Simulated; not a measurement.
**Choice of functional: LaS**

```yaml
crystal:
  lattice:
    - [0.00000, 2.92100, 2.92100]
    - [2.92100, 0.00000, 2.92100]
    - [2.92100, 2.92100, 0.00000]
  atoms:
    - { symbol: La, position: [0.00000, 0.00000, 0.00000] }
    - { symbol: S, position: [0.50000, 0.50000, 0.50000] }
```

Atoms are numbered in the order listed.

The cell is COD entry 9008660, as deposited and not checked against the literature; nothing was relaxed. It is an old determination, and later ones may differ.

Spin–orbit coupling is left out, though it moves levels of the heavy atoms by tenths of an eV or more.

One fixed cell is solved with several functionals by PAW (frozen-core files), scalar-relativistically. A positive pressure means that the functional wants a larger cell.

The PAW files were made with PBE; their cores are remade for each functional.

The runs use a Γ-centred 9×9×9 k mesh, Fermi–Dirac smearing of 0.01 eV, cutoff 420 eV, no spin polarisation.

Cutoffs: PBE 420 eV, LDA 420 eV, PBEsol 420 eV, r²SCAN 500 eV.

```tsv
setting	P (GPa)	lowest level at Γ above −25 eV, from the valence-band top or, without a gap, the Fermi level (eV)
PBE	1.71	-16.51
LDA	?	-16.41
PBEsol	-1.65	-16.42
r²SCAN	?	-17.41
```

What belongs in the row "LDA", column "P (GPa)"?

-3.38.

Fill in "P (GPa)" for the row "r²SCAN".

2.09.

Time and hardware: 4 timed runs behind this (inputs of 2 atoms) took 4.3 to 8.8 s of wall time each, on one thread (processor not recorded). The program was a development build.
